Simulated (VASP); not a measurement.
# ZrTiN2 (P4/mmm) in VASP: notebook, part 6 of 7

VASP 6.6.1. Earlier steps stand in the parts before.

### 73 Equation of state, PBE, 11.46 Å³/atom

Input file INCAR:

```
SYSTEM = ZrTiN2
PREC = Accurate
ENCUT = 700
EDIFF = 1E-6
ISMEAR = 0
SIGMA = 0.05
LREAL = .FALSE.
LASPH = .TRUE.
NELM = 100
ALGO = Normal
ISIF = 2
LWAVE = .FALSE.
LCHARG = .FALSE.
GGA = PE
ADDGRID = .FALSE.
```

Input file KPOINTS:

```
Automatic mesh
0
G
  4 4 3
  0 0 0
```

Input file POSCAR:

```
ZrTiN2
1.0
    3.1900197172      0.0000000000      0.0000000000
    0.0000000000      3.1900197172      0.0000000000
    0.0000000000      0.0000000000      4.5038209510
Zr Ti N
1 1 2
Direct
    0.0000000000      0.0000000000      0.0000000000
    0.5000000000      0.5000000000      0.5000000000
    0.5000000000      0.5000000000      0.0000000000
    0.0000000000      0.0000000000      0.5000000000
```

Launch:

```sh
$ cat potpaw_PBE.64/Zr_sv/POTCAR potpaw_PBE.64/Ti_sv/POTCAR potpaw_PBE.64/N/POTCAR > POTCAR
$ mpirun -np 1 vasp_std > vasp.out
```

Run time: 9.3 s. Hardware: 1 thread of Intel Xeon 6975P-C (Granite Rapids), shared host; peak memory 0.19 GiB.

These settings aren't checked as converged: the numbers below hold their error.

Results:

```
Free energy            : -39.5268 eV
Pressure               : -8.5 GPa
Band gap on the k mesh : none (metal or under the smearing width)
```

Caveat: the k mesh is coarse (spacing up to 0.49 Å⁻¹), so the values aren't converged.

### 74 Equation of state, PBE, 10.79 Å³/atom

INCAR, as its differences from that of step 73:

```diff
@@ -2,3 +2,3 @@
 PREC = Accurate
-ENCUT = 700
+ENCUT = 450
 EDIFF = 1E-6
```

Input file KPOINTS:

```
Automatic mesh
0
G
  5 5 4
  0 0 0
```

Input file POSCAR:

```
ZrTiN2
1.0
    3.1268343235      0.0000000000      0.0000000000
    0.0000000000      3.1268343235      0.0000000000
    0.0000000000      0.0000000000      4.4146128189
Zr Ti N
1 1 2
Direct
    0.0000000000      0.0000000000      0.0000000000
    0.5000000000      0.5000000000      0.5000000000
    0.5000000000      0.5000000000      0.0000000000
    0.0000000000      0.0000000000      0.5000000000
```

Launch:

```sh
$ cat potpaw_PBE.64/Zr_sv/POTCAR potpaw_PBE.64/Ti_sv/POTCAR potpaw_PBE.64/N/POTCAR > POTCAR
$ mpirun -np 1 vasp_std > vasp.out
```

Run time: 7.4 s. Hardware: 1 thread of Intel Xeon 6975P-C (Granite Rapids), shared host; peak memory 0.15 GiB.

The run converged, but some of its settings lie outside the range that counts as converged, so its numbers aren't taken as properties of the crystal.

What came out:

* Free energy: -39.7333 eV
* Band gap on the k mesh: none (metal or under the smearing width)

Caveat: the k mesh is coarse (spacing up to 0.40 Å⁻¹), so the values aren't converged; the cutoff is under 1.25 times the usual one of these potentials, so pressure, stress and relaxed cells hold a basis-set (Pulay) error.

### 75 Equation of state, PBE, 11.46 Å³/atom

INCAR is that of step 74.

KPOINTS is that of step 74.

Input file POSCAR:

```
ZrTiN2
1.0
    3.1900197172      0.0000000000      0.0000000000
    0.0000000000      3.1900197172      0.0000000000
    0.0000000000      0.0000000000      4.5038209510
Zr Ti N
1 1 2
Direct
    0.0000000000      0.0000000000      0.0000000000
    0.5000000000      0.5000000000      0.5000000000
    0.5000000000      0.5000000000      0.0000000000
    0.0000000000      0.0000000000      0.5000000000
```

Potentials or basis: VASP PAW PBE potentials, release 64 (Zr_sv, Ti_sv, N).

Launch:

```sh
$ cat potpaw_PBE.64/Zr_sv/POTCAR potpaw_PBE.64/Ti_sv/POTCAR potpaw_PBE.64/N/POTCAR > POTCAR
$ mpirun -np 1 vasp_std > vasp.out
```

Wall time 7.1 s (1 thread of Intel Xeon 6975P-C (Granite Rapids), shared host); peak memory 0.15 GiB.

The run converged, but some of its settings lie outside the range that counts as converged, so its numbers aren't taken as properties of the crystal.

Results:

```
Free energy            : -39.6972 eV
Band gap on the k mesh : none (metal or under the smearing width)
```

Caveat: the k mesh is coarse (spacing up to 0.39 Å⁻¹), so the values aren't converged; the cutoff is under 1.25 times the usual one of these potentials, so pressure, stress and relaxed cells hold a basis-set (Pulay) error.

### 76 Equation of state, PBE, 10.79 Å³/atom

INCAR, as its differences from that of step 75:

```diff
@@ -2,3 +2,3 @@
 PREC = Accurate
-ENCUT = 450
+ENCUT = 350
 EDIFF = 1E-6
```

Input file KPOINTS:

```
Automatic mesh
0
G
  6 6 5
  0 0 0
```

Input file POSCAR:

```
ZrTiN2
1.0
    3.1268343235      0.0000000000      0.0000000000
    0.0000000000      3.1268343235      0.0000000000
    0.0000000000      0.0000000000      4.4146128189
Zr Ti N
1 1 2
Direct
    0.0000000000      0.0000000000      0.0000000000
    0.5000000000      0.5000000000      0.5000000000
    0.5000000000      0.5000000000      0.0000000000
    0.0000000000      0.0000000000      0.5000000000
```

Launch:

```sh
$ cat potpaw_PBE.64/Zr_sv/POTCAR potpaw_PBE.64/Ti_sv/POTCAR potpaw_PBE.64/N/POTCAR > POTCAR
$ mpirun -np 1 vasp_std > vasp.out
```

Wall time 8.3 s (1 thread of Intel Xeon 6975P-C (Granite Rapids), shared host); peak memory 0.13 GiB.

The run converged, but a check on its numbers failed (symmetry, net force, bounds or a known fault of this set-up), so they aren't taken as properties of the crystal.

Caveat: the cutoff lies under the usual one of these potentials, so the numbers hold a large basis-set error.

### 77 Equation of state, PBE, 11.46 Å³/atom

INCAR is that of step 76.

KPOINTS is that of step 76.

Input file POSCAR:

```
ZrTiN2
1.0
    3.1900197172      0.0000000000      0.0000000000
    0.0000000000      3.1900197172      0.0000000000
    0.0000000000      0.0000000000      4.5038209510
Zr Ti N
1 1 2
Direct
    0.0000000000      0.0000000000      0.0000000000
    0.5000000000      0.5000000000      0.5000000000
    0.5000000000      0.5000000000      0.0000000000
    0.0000000000      0.0000000000      0.5000000000
```

Launch:

```sh
$ cat potpaw_PBE.64/Zr_sv/POTCAR potpaw_PBE.64/Ti_sv/POTCAR potpaw_PBE.64/N/POTCAR > POTCAR
$ mpirun -np 1 vasp_std > vasp.out
```

It took 9.2 s on 1 thread of Intel Xeon 6975P-C (Granite Rapids), shared host; peak memory 0.14 GiB.

The run converged, but a check on its numbers failed (symmetry, net force, bounds or a known fault of this set-up), so they aren't taken as properties of the crystal.

Caveat: the cutoff lies under the usual one of these potentials, so the numbers hold a large basis-set error.

### 78 Equation of state, PBE, 10.79 Å³/atom

INCAR, as its differences from that of step 77:

```diff
@@ -2,3 +2,3 @@
 PREC = Accurate
-ENCUT = 350
+ENCUT = 550
 EDIFF = 1E-6
```

Input file KPOINTS:

```
Automatic mesh
0
G
  5 5 4
  0 0 0
```

Input file POSCAR:

```
ZrTiN2
1.0
    3.1268343235      0.0000000000      0.0000000000
    0.0000000000      3.1268343235      0.0000000000
    0.0000000000      0.0000000000      4.4146128189
Zr Ti N
1 1 2
Direct
    0.0000000000      0.0000000000      0.0000000000
    0.5000000000      0.5000000000      0.5000000000
    0.5000000000      0.5000000000      0.0000000000
    0.0000000000      0.0000000000      0.5000000000
```

Potentials or basis: VASP PAW PBE potentials, release 64 (Zr_sv, Ti_sv, N).

Launch:

```sh
$ cat potpaw_PBE.64/Zr_sv/POTCAR potpaw_PBE.64/Ti_sv/POTCAR potpaw_PBE.64/N/POTCAR > POTCAR
$ mpirun -np 1 vasp_std > vasp.out
```

It took 8.8 s on 1 thread of Intel Xeon 6975P-C (Granite Rapids), shared host; peak memory 0.16 GiB.

These settings aren't checked as converged: the numbers below hold their error.

What came out:

* Free energy: -39.7290 eV
* Pressure: 5.3 GPa
* Band gap on the k mesh: none (metal or under the smearing width)

Caveat: the k mesh is coarse (spacing up to 0.40 Å⁻¹), so the values aren't converged.

### 79 Equation of state, PBE, 11.46 Å³/atom

INCAR is that of step 78.

KPOINTS is that of step 78.

Input file POSCAR:

```
ZrTiN2
1.0
    3.1900197172      0.0000000000      0.0000000000
    0.0000000000      3.1900197172      0.0000000000
    0.0000000000      0.0000000000      4.5038209510
Zr Ti N
1 1 2
Direct
    0.0000000000      0.0000000000      0.0000000000
    0.5000000000      0.5000000000      0.5000000000
    0.5000000000      0.5000000000      0.0000000000
    0.0000000000      0.0000000000      0.5000000000
```

Launch:

```sh
$ cat potpaw_PBE.64/Zr_sv/POTCAR potpaw_PBE.64/Ti_sv/POTCAR potpaw_PBE.64/N/POTCAR > POTCAR
$ mpirun -np 1 vasp_std > vasp.out
```

Wall time 8.5 s (1 thread of Intel Xeon 6975P-C (Granite Rapids), shared host); peak memory 0.16 GiB.

These settings aren't checked as converged: the numbers below hold their error.

Results:

```
Free energy            : -39.6918 eV
Pressure               : -9.4 GPa
Band gap on the k mesh : none (metal or under the smearing width)
```

Caveat: the k mesh is coarse (spacing up to 0.39 Å⁻¹), so the values aren't converged.

### 80 Equation of state, PBE, 10.79 Å³/atom

INCAR, as its differences from that of step 79:

```diff
@@ -2,3 +2,3 @@
 PREC = Accurate
-ENCUT = 550
+ENCUT = 900
 EDIFF = 1E-6
```

Input file KPOINTS:

```
Automatic mesh
0
G
  4 4 3
  0 0 0
```

Input file POSCAR:

```
ZrTiN2
1.0
    3.1268343235      0.0000000000      0.0000000000
    0.0000000000      3.1268343235      0.0000000000
    0.0000000000      0.0000000000      4.4146128189
Zr Ti N
1 1 2
Direct
    0.0000000000      0.0000000000      0.0000000000
    0.5000000000      0.5000000000      0.5000000000
    0.5000000000      0.5000000000      0.0000000000
    0.0000000000      0.0000000000      0.5000000000
```

Launch:

```sh
$ cat potpaw_PBE.64/Zr_sv/POTCAR potpaw_PBE.64/Ti_sv/POTCAR potpaw_PBE.64/N/POTCAR > POTCAR
$ mpirun -np 1 vasp_std > vasp.out
```

Run time: 12 s. Hardware: 1 thread of Intel Xeon 6975P-C (Granite Rapids), shared host; peak memory 0.22 GiB.

These settings aren't checked as converged: the numbers below hold their error.

Results:

```yaml
Free_energy: -39.5507 eV
Pressure: 6.6 GPa
Band_gap_on_the_k_mesh: none (metal or under the smearing width)
```

Caveat: the k mesh is coarse (spacing up to 0.50 Å⁻¹), so the values aren't converged.

### 81 Equation of state, PBE, 11.46 Å³/atom

INCAR is that of step 80.

KPOINTS is that of step 80.

Input file POSCAR:

```
ZrTiN2
1.0
    3.1900197172      0.0000000000      0.0000000000
    0.0000000000      3.1900197172      0.0000000000
    0.0000000000      0.0000000000      4.5038209510
Zr Ti N
1 1 2
Direct
    0.0000000000      0.0000000000      0.0000000000
    0.5000000000      0.5000000000      0.5000000000
    0.5000000000      0.5000000000      0.0000000000
    0.0000000000      0.0000000000      0.5000000000
```

Potentials or basis: VASP PAW PBE potentials, release 64 (Zr_sv, Ti_sv, N).

Launch:

```sh
$ cat potpaw_PBE.64/Zr_sv/POTCAR potpaw_PBE.64/Ti_sv/POTCAR potpaw_PBE.64/N/POTCAR > POTCAR
$ mpirun -np 1 vasp_std > vasp.out
```

Wall time 12 s (1 thread of Intel Xeon 6975P-C (Granite Rapids), shared host); peak memory 0.22 GiB.

These settings aren't checked as converged: the numbers below hold their error.

What came out:

| Quantity | Value |
| --- | --- |
| Free energy | -39.5302 eV |
| Pressure | -8.3 GPa |
| Band gap on the k mesh | none (metal or under the smearing width) |

Caveat: the k mesh is coarse (spacing up to 0.49 Å⁻¹), so the values aren't converged.

### 82 Equation of state, PBE, 10.79 Å³/atom

INCAR, as its differences from that of step 81:

```diff
@@ -2,3 +2,3 @@
 PREC = Accurate
-ENCUT = 900
+ENCUT = 400
 EDIFF = 1E-6
```

Input file KPOINTS:

```
Automatic mesh
0
G
  6 6 5
  0 0 0
```

Input file POSCAR:

```
ZrTiN2
1.0
    3.1268343235      0.0000000000      0.0000000000
    0.0000000000      3.1268343235      0.0000000000
    0.0000000000      0.0000000000      4.4146128189
Zr Ti N
1 1 2
Direct
    0.0000000000      0.0000000000      0.0000000000
    0.5000000000      0.5000000000      0.5000000000
    0.5000000000      0.5000000000      0.0000000000
    0.0000000000      0.0000000000      0.5000000000
```

Launch:

```sh
$ cat potpaw_PBE.64/Zr_sv/POTCAR potpaw_PBE.64/Ti_sv/POTCAR potpaw_PBE.64/N/POTCAR > POTCAR
$ mpirun -np 1 vasp_std > vasp.out
```

Run time: 9.2 s. Hardware: 1 thread of Intel Xeon 6975P-C (Granite Rapids), shared host; peak memory 0.14 GiB.

The run converged, but some of its settings lie outside the range that counts as converged, so its numbers aren't taken as properties of the crystal.

Results:

```yaml
Free_energy: -39.6999 eV
Band_gap_on_the_k_mesh: none (metal or under the smearing width)
```

Caveat: the cutoff is under 1.25 times the usual one of these potentials, so pressure, stress and relaxed cells hold a basis-set (Pulay) error.

### 83 Equation of state, PBE, 11.46 Å³/atom

INCAR is that of step 82.

KPOINTS is that of step 82.

Input file POSCAR:

```
ZrTiN2
1.0
    3.1900197172      0.0000000000      0.0000000000
    0.0000000000      3.1900197172      0.0000000000
    0.0000000000      0.0000000000      4.5038209510
Zr Ti N
1 1 2
Direct
    0.0000000000      0.0000000000      0.0000000000
    0.5000000000      0.5000000000      0.5000000000
    0.5000000000      0.5000000000      0.0000000000
    0.0000000000      0.0000000000      0.5000000000
```

Launch:

```sh
$ cat potpaw_PBE.64/Zr_sv/POTCAR potpaw_PBE.64/Ti_sv/POTCAR potpaw_PBE.64/N/POTCAR > POTCAR
$ mpirun -np 1 vasp_std > vasp.out
```

It took 9.9 s on 1 thread of Intel Xeon 6975P-C (Granite Rapids), shared host; peak memory 0.15 GiB.

The run converged, but some of its settings lie outside the range that counts as converged, so its numbers aren't taken as properties of the crystal.

Results:

```
Free energy            : -39.6737 eV
Band gap on the k mesh : none (metal or under the smearing width)
```

Caveat: the cutoff is under 1.25 times the usual one of these potentials, so pressure, stress and relaxed cells hold a basis-set (Pulay) error.

### 84 Equation of state, PBE, 10.79 Å³/atom

INCAR, as its differences from that of step 83:

```diff
@@ -2,3 +2,3 @@
 PREC = Accurate
-ENCUT = 400
+ENCUT = 450
 EDIFF = 1E-6
```

KPOINTS is that of step 83.

Input file POSCAR:

```
ZrTiN2
1.0
    3.1268343235      0.0000000000      0.0000000000
    0.0000000000      3.1268343235      0.0000000000
    0.0000000000      0.0000000000      4.4146128189
Zr Ti N
1 1 2
Direct
    0.0000000000      0.0000000000      0.0000000000
    0.5000000000      0.5000000000      0.5000000000
    0.5000000000      0.5000000000      0.0000000000
    0.0000000000      0.0000000000      0.5000000000
```

Potentials or basis: VASP PAW PBE potentials, release 64 (Zr_sv, Ti_sv, N).

Launch:

```sh
$ cat potpaw_PBE.64/Zr_sv/POTCAR potpaw_PBE.64/Ti_sv/POTCAR potpaw_PBE.64/N/POTCAR > POTCAR
$ mpirun -np 1 vasp_std > vasp.out
```

It took 10 s on 1 thread of Intel Xeon 6975P-C (Granite Rapids), shared host; peak memory 0.15 GiB.

The run converged, but some of its settings lie outside the range that counts as converged, so its numbers aren't taken as properties of the crystal.

What came out:

```
Free energy            : -39.7076 eV
Band gap on the k mesh : none (metal or under the smearing width)
```

Caveat: the cutoff is under 1.25 times the usual one of these potentials, so pressure, stress and relaxed cells hold a basis-set (Pulay) error.

### 85 Equation of state, PBE, 11.46 Å³/atom

INCAR is that of step 84.

KPOINTS is that of step 84.

Input file POSCAR:

```
ZrTiN2
1.0
    3.1900197172      0.0000000000      0.0000000000
    0.0000000000      3.1900197172      0.0000000000
    0.0000000000      0.0000000000      4.5038209510
Zr Ti N
1 1 2
Direct
    0.0000000000      0.0000000000      0.0000000000
    0.5000000000      0.5000000000      0.5000000000
    0.5000000000      0.5000000000      0.0000000000
    0.0000000000      0.0000000000      0.5000000000
```

Launch:

```sh
$ cat potpaw_PBE.64/Zr_sv/POTCAR potpaw_PBE.64/Ti_sv/POTCAR potpaw_PBE.64/N/POTCAR > POTCAR
$ mpirun -np 1 vasp_std > vasp.out
```

Run time: 11 s. Hardware: 1 thread of Intel Xeon 6975P-C (Granite Rapids), shared host; peak memory 0.16 GiB.

These settings aren't checked as converged: the numbers below hold their error.

Results:

```
Free energy            : -39.6738 eV
Band gap on the k mesh : none (metal or under the smearing width)
```

Caveat: the cutoff is under 1.25 times the usual one of these potentials, so pressure, stress and relaxed cells hold a basis-set (Pulay) error.

### 86 Equation of state, PBE, 10.79 Å³/atom

INCAR, as its differences from that of step 85:

```diff
@@ -4,3 +4,3 @@
 EDIFF = 1E-6
-ISMEAR = 0
+ISMEAR = -5
 SIGMA = 0.05
```

KPOINTS is that of step 85.

Input file POSCAR:

```
ZrTiN2
1.0
    3.1268343235      0.0000000000      0.0000000000
    0.0000000000      3.1268343235      0.0000000000
    0.0000000000      0.0000000000      4.4146128189
Zr Ti N
1 1 2
Direct
    0.0000000000      0.0000000000      0.0000000000
    0.5000000000      0.5000000000      0.5000000000
    0.5000000000      0.5000000000      0.0000000000
    0.0000000000      0.0000000000      0.5000000000
```

Launch:

```sh
$ cat potpaw_PBE.64/Zr_sv/POTCAR potpaw_PBE.64/Ti_sv/POTCAR potpaw_PBE.64/N/POTCAR > POTCAR
$ mpirun -np 1 vasp_std > vasp.out
```

Wall time 11 s (1 thread of Intel Xeon 6975P-C (Granite Rapids), shared host); peak memory 0.16 GiB.

These settings aren't checked as converged: the numbers below hold their error.

Results:

```
Free energy            : -39.7045 eV
Band gap on the k mesh : none (metal or under the smearing width)
```

Caveat: the cutoff is under 1.25 times the usual one of these potentials, so pressure, stress and relaxed cells hold a basis-set (Pulay) error; tetrahedron occupations give inexact forces and stress in metals.

### 87 Equation of state, PBE, 11.46 Å³/atom

INCAR is that of step 86.

KPOINTS is that of step 86.

Input file POSCAR:

```
ZrTiN2
1.0
    3.1900197172      0.0000000000      0.0000000000
    0.0000000000      3.1900197172      0.0000000000
    0.0000000000      0.0000000000      4.5038209510
Zr Ti N
1 1 2
Direct
    0.0000000000      0.0000000000      0.0000000000
    0.5000000000      0.5000000000      0.5000000000
    0.5000000000      0.5000000000      0.0000000000
    0.0000000000      0.0000000000      0.5000000000
```

Potentials or basis: VASP PAW PBE potentials, release 64 (Zr_sv, Ti_sv, N).

Launch:

```sh
$ cat potpaw_PBE.64/Zr_sv/POTCAR potpaw_PBE.64/Ti_sv/POTCAR potpaw_PBE.64/N/POTCAR > POTCAR
$ mpirun -np 1 vasp_std > vasp.out
```

Run time: 12 s. Hardware: 1 thread of Intel Xeon 6975P-C (Granite Rapids), shared host; peak memory 0.16 GiB.

The run converged, but some of its settings lie outside the range that counts as converged, so its numbers aren't taken as properties of the crystal.

Results:

* Free energy: -39.6716 eV
* Band gap on the k mesh: none (metal or under the smearing width)

Caveat: the cutoff is under 1.25 times the usual one of these potentials, so pressure, stress and relaxed cells hold a basis-set (Pulay) error; tetrahedron occupations give inexact forces and stress in metals.

### 88 Equation of state, PBE, 10.79 Å³/atom

INCAR, as its differences from that of step 87:

```diff
@@ -2,5 +2,5 @@
 PREC = Accurate
-ENCUT = 450
+ENCUT = 550
 EDIFF = 1E-6
-ISMEAR = -5
+ISMEAR = 0
 SIGMA = 0.05
```

KPOINTS is that of step 87.

Input file POSCAR:

```
ZrTiN2
1.0
    3.1268343235      0.0000000000      0.0000000000
    0.0000000000      3.1268343235      0.0000000000
    0.0000000000      0.0000000000      4.4146128189
Zr Ti N
1 1 2
Direct
    0.0000000000      0.0000000000      0.0000000000
    0.5000000000      0.5000000000      0.5000000000
    0.5000000000      0.5000000000      0.0000000000
    0.0000000000      0.0000000000      0.5000000000
```

Launch:

```sh
$ cat potpaw_PBE.64/Zr_sv/POTCAR potpaw_PBE.64/Ti_sv/POTCAR potpaw_PBE.64/N/POTCAR > POTCAR
$ mpirun -np 1 vasp_std > vasp.out
```

It took 11 s on 1 thread of Intel Xeon 6975P-C (Granite Rapids), shared host; peak memory 0.17 GiB.

The run converged, but some of its settings lie outside the range that counts as converged, so its numbers aren't taken as properties of the crystal.

Results:

| Item | Value |
| --- | --- |
| Free energy | -39.7032 eV |
| Pressure | 5.5 GPa |
| Band gap on the k mesh | none (metal or under the smearing width) |

### 89 Equation of state, PBE, 11.46 Å³/atom

INCAR is that of step 88.

KPOINTS is that of step 88.

Input file POSCAR:

```
ZrTiN2
1.0
    3.1900197172      0.0000000000      0.0000000000
    0.0000000000      3.1900197172      0.0000000000
    0.0000000000      0.0000000000      4.5038209510
Zr Ti N
1 1 2
Direct
    0.0000000000      0.0000000000      0.0000000000
    0.5000000000      0.5000000000      0.5000000000
    0.5000000000      0.5000000000      0.0000000000
    0.0000000000      0.0000000000      0.5000000000
```

Launch:

```sh
$ cat potpaw_PBE.64/Zr_sv/POTCAR potpaw_PBE.64/Ti_sv/POTCAR potpaw_PBE.64/N/POTCAR > POTCAR
$ mpirun -np 1 vasp_std > vasp.out
```

Wall time 12 s (1 thread of Intel Xeon 6975P-C (Granite Rapids), shared host); peak memory 0.17 GiB.

These settings aren't checked as converged: the numbers below hold their error.

Results:

```yaml
Free_energy: -39.6686 eV
Pressure: -9.3 GPa
Band_gap_on_the_k_mesh: none (metal or under the smearing width)
```

(Part 6 of 7 ends here.)
